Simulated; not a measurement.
# AlFe3C under changes of volume

One of the cells (10.886 Å³/atom); the others are scaled copies at fixed shape and fractional positions:

```xyz
5
Lattice="3.7898 0.0000 0.0000 0.0000 3.7898 0.0000 0.0000 0.0000 3.7898" Properties=species:S:1:pos:R:3 pbc="T T T"
Fe    1.8949    0.0000    1.8949
Fe    1.8949    1.8949    0.0000
Fe    0.0000    1.8949    1.8949
Al    0.0000    0.0000    0.0000
C     1.8949    1.8949    1.8949
```

The cell comes from a database or a generator and needn't be the stable form of this composition.

```yaml
Program: an electronic-structure code
Functional: PBE
Potentials_or_basis: built-in PAW
Cutoff: "420 eV (not typed: the program's choice for these potentials)"
k_mesh: 7 × 7 × 7
Occupations: fermi-dirac, width 0.05 eV
Spin: collinear spin, ferromagnetic start
Starting_moments: "[3.0, 3.0, 3.0, 0.0, 0.0] μB"
```

```tsv
volume (Å³/atom)	energy over the lowest point (meV/atom)	pressure (GPa)	moment (μB per cell)
10.233	6.13	6.9	2.94
10.451	0.00	1.9	3.05
10.668	0.55	-2.7	3.12
10.886	7.18	-6.9	3.18
11.104	19.28	-10.5	3.24
11.321	?	?	?
11.539	56.17	-15.0	3.91
```

Q: What does the run at 11.321 Å³/atom give?

A: Energy over the lowest point 36.12 meV/atom; pressure -13.6 GPa; moment 3.39 μB per cell.

Worked out: A Birch-Murnaghan fit of order 3 (a polynomial in V^(-2/3)) to the other rows has its minimum at 10.54 Å³/atom with B0 = V·E''(V) = 232 GPa and B' = 5.5. It gives 35.66 meV/atom at 11.321 Å³/atom, against the run's 36.12, and -dE/dV = -13.7 GPa, against -13.6. A parabola through the other rows of the moment, of slope 1.21 μB per Å³/atom there, gives 3.58 μB, against the run's 3.39.

Energies are extrapolated to zero smearing.

Timing: 7 timed runs behind this (PBE single point; inputs of 5 atoms) needed 5 to 6.9 s of wall time each (median 5.5 s), on 2 threads of Arm Neoverse V1. Launch command: `dft run input.yaml --threads 2 --pin off --max-ram 5120MiB --backend cpu --events-out ev --progress --plain --runs-dir out`. The hosts were shared, and the program was a development build.
